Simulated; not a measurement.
Calculated ¹⁷O NMR of the central transition for CsPH2O4

Cell: a structure deposited in the COD, ions relaxed with PBE at fixed cell.

Space group P2_1 (No. 4); a = 4.8830, b = 6.3720, c = 7.9060 Å, β = 107.73°.

```csv
site,Wyckoff,site symmetry,x,y,z
Cs,2a,1,0.9761,0.7552,0.7363
H3,2a,1,0.8284,0.2480,0.6409
H5,2a,1,0.5136,0.4897,0.9736
P,2a,1,0.4727,0.2426,0.7601
O9,2a,1,0.1498,0.2498,0.6754
O11,2a,1,0.6095,0.2497,0.6015
O13,2a,1,0.5872,0.0516,0.8777
O15,2a,1,0.5888,0.4537,0.8664
```

One atom of each set is listed.

Method: Kohn–Sham DFT, PBE, plane waves and PAW, scalar-relativistic, 420 eV cutoff, Γ-centred 4×3×3 k-points, Fermi–Dirac smearing 0.02 eV.

¹⁷O has I = 5/2 and Q = -25.58 mb (Pyykkö 2018); at 14.1 T its Larmor frequency is ν₀ = 81.4 MHz. Only the quadrupole interaction is simulated: positions count from each site's isotropic chemical shift, and shift anisotropy, dipolar and J coupling are left out.

Problem. Simulate the second-order pattern (static powder, Gaussian broadening 0.8 kHz) of site O15 (1 H at 1.05 Å, 1 P at 1.60 Å, angle 117°; also 1 Cs at 3.08 Å).

Solution. The calculation gives C_Q = -6.70 MHz and η = 0.80, so ν_Q = 1.01 MHz and the centre of gravity lies at -49.3 ppm (-4.01 kHz).

(offset (kHz), height): (-21.68, 0), (-20.60, 1), (-19.52, 23), (-18.44, 31), (-17.36, 32), (-16.28, 34), (-15.20, 35), (-14.12, 36), (-13.04, 38), (-11.96, 40), (-10.88, 42), (-9.80, 44), (-8.72, 47), (-7.65, 50), (-6.57, 54), (-5.49, 59), (-4.41, 66), (-3.33, 79), (-2.25, 100), (-1.17, 88), (-0.09, 84), (0.99, 92), (2.07, 98), (3.15, 64), (4.23, 39), (5.31, 34), (6.39, 32), (7.47, 30), (8.55, 28), (9.63, 20), (10.71, 1), (11.79, 0)

The run behind this (16 atoms in its input) took 2 min of wall time on one thread of Intel Xeon Platinum 8375C (Ice Lake), with a peak memory of 0.63 GiB. The command was `dft run input.yaml --threads 1 --pin off --max-ram 3072MiB --backend cpu --events-out ev --progress --plain --runs-dir out`. The host was shared, so the time is rough. The program was a development build.
